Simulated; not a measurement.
# Bi: from pressures at one cell to lattice constants

```yaml
crystal:
  lattice:
    - [3.48860, -3.13258, 0.00000]
    - [3.48860, 3.13258, 0.00000]
    - [-1.26023, 0.00000, 3.11355]
  atoms:
    - { symbol: Bi, position: [0.24694, 0.24694, 0.14262] }
    - { symbol: Bi, position: [0.75306, 0.75306, 0.85738] }
```

Conventional cell: a = 6.977 Å, b = 6.265 Å, c = 3.359 Å, α = 90.00°, β = 112.04°, γ = 90.00°. Bi (atom 1) is surrounded by 6 Bi at 3.21 to 3.45 Å.

Structure from Materials Project entry mp-23157 (possibly hypothetical), not relaxed further.

No spin–orbit coupling, which matters for the heavy atoms here.

All-electron LAPW, scalar-relativistic.

The runs use a Γ-centred 9×9×13 k mesh, Fermi–Dirac smearing of 0.05 eV, basis error target 0.25 meV/atom, no spin polarisation.

With r²SCAN, a Birch–Murnaghan fit over five volumes gives V0 = 33.50 Å³/atom, B0 = 51.9 GPa and B0′ = 4.54. At the listed cell (34.03 Å³/atom) the functionals give these pressures:

| functional | P (GPa) |
| --- | --- |
| r²SCAN | -0.77 |
| LDA | -3.60 |
| PBEsol | -2.41 |
| PBE | 0.09 |

Question: Taking the stiffness at this cell, B = B0 + B0′P = 48.4 GPa, to hold for all functionals, estimate each one's zero-pressure volume for this shape.

Answer: Murnaghan's form from the cell, V0 = V (1 − B0′P/B)^(−1/B0′), gives LDA 31.91, PBEsol 32.53, PBE 34.09 Å³/atom, against 33.50 for r²SCAN; in length, LDA -1.6 %, PBEsol -1.0 %, PBE +0.6 % from r²SCAN. Each functional's own stiffness differs, by 20 to 30 % at times, and the shifts of volume are uncertain by as much.

Question: A second LDA run at V/V(cell) = 0.96 gives -1.74 GPa. Use both LDA points to improve its estimate.

Answer: The mean modulus over that step is −ΔP/Δln V = 46 GPa. A Murnaghan curve with the same B0′ through both points has B0 = 58 GPa and V0 = 31.62 Å³/atom, which replaces the first estimate of 31.91.

Question: A second PBEsol run at V/V(cell) = 0.96 gives -0.45 GPa. Use both PBEsol points to improve its estimate.

Answer: The mean modulus over that step is −ΔP/Δln V = 48 GPa. A Murnaghan curve with the same B0′ through both points has B0 = 55 GPa and V0 = 32.39 Å³/atom, which replaces the first estimate of 32.53.

Question: A second PBE run at V/V(cell) = 0.96 gives 2.24 GPa. Use both PBE points to improve its estimate.

Answer: The mean modulus over that step is −ΔP/Δln V = 53 GPa. A Murnaghan curve with the same B0′ through both points has B0 = 48 GPa and V0 = 34.09 Å³/atom, which confirms the first estimate of 34.09.

Time and hardware: 11 timed runs behind this (inputs of 2 atoms) took 60 s to 2.9 min of wall time each (median 69 s), on one thread (processor not recorded). The program was a development build.
